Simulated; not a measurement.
**GdRh under changes of volume**

One of the cells (20.265 Å³/atom); the others are scaled copies at fixed shape and fractional positions:

```xyz
2
Lattice="3.4350 0.0000 0.0000 0.0000 3.4350 0.0000 0.0000 0.0000 3.4350" Properties=species:S:1:pos:R:3 pbc="T T T"
Gd    0.0000    0.0000    0.0000
Rh    1.7175    1.7175    1.7175
```

- Program: an electronic-structure code
- Functional: PBE
- Potentials or basis: built-in PAW
- Cutoff: 420 eV (not typed: the program's choice for these potentials)
- k mesh: 8 × 8 × 8
- Occupations: fermi-dirac, width 0.05 eV
- Spin: collinear spin, ferromagnetic start
- Starting moments: [7.0, 0.6] μB

```csv
volume (Å³/atom),energy over the lowest point (meV/atom),pressure (GPa),moment (μB per cell)
19.049,53.62,10.8,7.01
19.455,30.22,7.8,7.01
19.860,13.99,5.1,7.00
20.265,4.12,2.7,7.00
20.670,0.00,0.6,6.99
21.076,1.06,-1.4,6.98
21.481,?,?,?
```

Question: What does the run at 21.481 Å³/atom give?

Answer: Energy over the lowest point 6.81 meV/atom; pressure -3.1 GPa; moment 6.98 μB per cell.

Worked out: A Birch-Murnaghan fit of order 3 (a polynomial in V^(-2/3)) to the other rows has its minimum at 20.79 Å³/atom with B0 = V·E''(V) = 102 GPa and B' = 4.3. It gives 6.78 meV/atom at 21.481 Å³/atom, against the run's 6.81, and -dE/dV = -3.1 GPa, against -3.1. A straight line through the other rows of the moment, of slope -0.0148 μB per Å³/atom, extrapolates to 6.98 μB, against the run's 6.98.

Energies are extrapolated to zero smearing.

Caveats: without U or exact exchange the f levels are misplaced, which can shift volumes; the starting moments weren't kept (some runs).

Timing: 7 timed runs behind this (PBE single point; inputs of 2 atoms) took 4.4 to 7 s of wall time each (median 5.9 s), on 2 threads of Intel Xeon at 2.7 GHz. Launch command: `dft run input.yaml --threads 2 --pin off --max-ram 5120MiB --backend cpu --events-out ev --progress --plain --runs-dir out`. The hosts were shared with other jobs. The program was a development build.
